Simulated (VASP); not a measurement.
TaN: single point with PBEsol+U

TaN:

```xyz
6
Lattice="5.1960 0.0000 0.0000 -2.5980 4.4999 0.0000 0.0000 0.0000 2.9110" Properties=species:S:1:pos:R:3 pbc="T T T"
Ta    0.0000    2.9999    1.4555
Ta    2.5980    1.5000    1.4555
Ta    0.0000    0.0000    0.0000
N     2.0412    0.0000    0.0000
N     1.5774    2.7321    0.0000
N    -1.0206    1.7678    0.0000
```

```yaml
Program: VASP 6.6.1
Task: single point
Functional: PBEsol
Potentials_or_basis: VASP PAW PBE potentials, release 64 (Ta_pv, N)
Cutoff: 520 eV
k_mesh: 4 × 4 × 6
Occupations: gaussian, width 0.05 eV
Spin: collinear spin, twin_end start
Starting_moments: "[0.68, 0.68, 0.98, 0.14, 0.14, 0.14] μB"
Fixed_moment: 6 μB
Hubbard_terms: Ta d U = 2.0 eV, J = 0.9 eV
```

| Property | Result |
| --- | --- |
| Pressure | 28.6 GPa |
| Largest force | 0.634 eV/Å |
| Net moment | 6.00 μB per cell |
| Site moments | Ta +1.04, +1.75; N +0.11 μB |
| Valence electrons inside the program's atomic spheres | Ta 8.98, 9.07; N 3.79 |

Forces on the atoms (eV/Å):
```
Ta   0.000  0.000  0.000
Ta   0.000  0.000  0.000
Ta   0.000  0.000  0.000
N    0.634  0.000  0.000
N   -0.317 -0.549  0.000
N   -0.317  0.549  0.000
```

Stress tensor (GPa, compression positive):
```
27.89  0.00  0.00
 0.00 27.89  0.00
 0.00  0.00 29.89
```

Eigenvalues of the final occupation matrices:
| site | spin | trace | eigenvalues |
| --- | --- | --- | --- |
| site 1 d | 1 | 1.74 | 0.27 0.27 0.39 0.39 0.42 |
| site 1 d | 2 | 0.74 | 0.10 0.11 0.11 0.21 0.21 |
| site 2 d | 1 | 1.74 | 0.27 0.27 0.39 0.39 0.42 |
| site 2 d | 2 | 0.74 | 0.10 0.11 0.11 0.21 0.21 |
| site 3 d | 1 | 2.09 | 0.33 0.33 0.43 0.50 0.50 |
| site 3 d | 2 | 0.49 | 0.04 0.04 0.06 0.17 0.17 |

It took 49 s on 1 thread of Intel(R) Xeon(R) 6975P-C (Granite Rapids), with other jobs on the host, peak memory 0.25 GiB.

Caveat: the moment is held away from its start; the pressure on the cell as given is tens of GPa; the PAW data sets were made with another functional, which shifts forces and pressure a little; the total moment is fixed, so each spin has its own Fermi level. The state reached can hang on the start; a lower one may exist.
